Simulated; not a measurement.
# Sr3Zn3TeP2O14: field gradients at two levels of theory

Cell: a computed structure from the Materials Project (it need not be an observed phase).

Space group P321 (No. 150); a = 8.4192, c = 5.2414 Å, γ = 120.00°.

| site | Wyckoff | site symmetry | x | y | z |
| --- | --- | --- | --- | --- | --- |
| Sr | 3e | .2. | 0.4298 | 0.4298 | 0.0000 |
| Zn | 3f | .2. | 0.7615 | 0.7615 | 0.5000 |
| Te | 1a | 32. | 0.0000 | 0.0000 | 0.0000 |
| P | 2d | 3.. | 0.3333 | 0.6667 | 0.4543 |
| O10 | 6g | 1 | 0.9077 | 0.7788 | 0.2095 |
| O16 | 2d | 3.. | 0.3333 | 0.6667 | 0.7486 |
| O18 | 6g | 1 | 0.5140 | 0.6886 | 0.3369 |

One atom of each set is listed.

First run. Method: Kohn–Sham DFT, PBE, plane waves and PAW, scalar-relativistic, 420 eV cutoff, Γ-centred 4×4×5 k-points, Fermi–Dirac smearing 0.02 eV.

```json
{"site": "Sr", "V_zz (10²¹ V/m²)": "-4.34", "η": "0.37"}
{"site": "Zn", "V_zz (10²¹ V/m²)": "-7.90", "η": "0.31"}
{"site": "Te", "V_zz (10²¹ V/m²)": "-1.05", "η": "0.00"}
{"site": "P", "V_zz (10²¹ V/m²)": "-1.28", "η": "0.00"}
{"site": "O10", "V_zz (10²¹ V/m²)": "10.31", "η": "0.56"}
{"site": "O16", "V_zz (10²¹ V/m²)": "8.35", "η": "0.00"}
{"site": "O18", "V_zz (10²¹ V/m²)": "8.73", "η": "0.30"}
```

Second run. The same atoms and settings, except that the functional is r2SCAN and the cutoff is 500 eV.

**Question.** What does the second run give?

**Answer.** 

```csv
site,V_zz,η,change of V_zz
Sr,-4.49,0.34,-0.15
Zn,-8.12,0.30,-0.22
Te,-1.05,0.00,0.00
P,-1.38,0.00,-0.10
O10,10.57,0.49,+0.26
O16,8.54,0.00,+0.19
O18,8.87,0.27,+0.14
```

The largest change of V_zz is on O10, from 10.31 to 10.57. In per cent, |V_zz| changes by +3 on Sr, +3 on Zn, 0 on Te, +8 on P, +2 to +3 on O (all sites that start above 0.5).

Without spin–orbit coupling the gradients at and beside Te can be off by some per cent, at some sites by more.
For the second run: At this cell the r2SCAN pressure is -5 GPa, so with r2SCAN the cell would shrink if it were relaxed. The entry's cell may itself be off. The largest force is 0.5 eV/Å, so the atoms aren't at the calculated equilibrium and relaxing them would move these values. With these PAW files V_zz is typically within 2 to 3 % of all-electron values, but misses above 10 % occur on Zn.

Of two timed runs behind this (inputs of 23 atoms), the shorter took 90 s of wall time and the longer 2.3 min, on one thread of Intel Xeon Platinum 8488C (Sapphire Rapids). Launch command: `dft run input.yaml --threads 1 --pin off --max-ram 2560MiB --backend cpu --events-out ev --progress --plain --runs-dir out`. The hosts were shared, so the times are rough. The program was a development build.
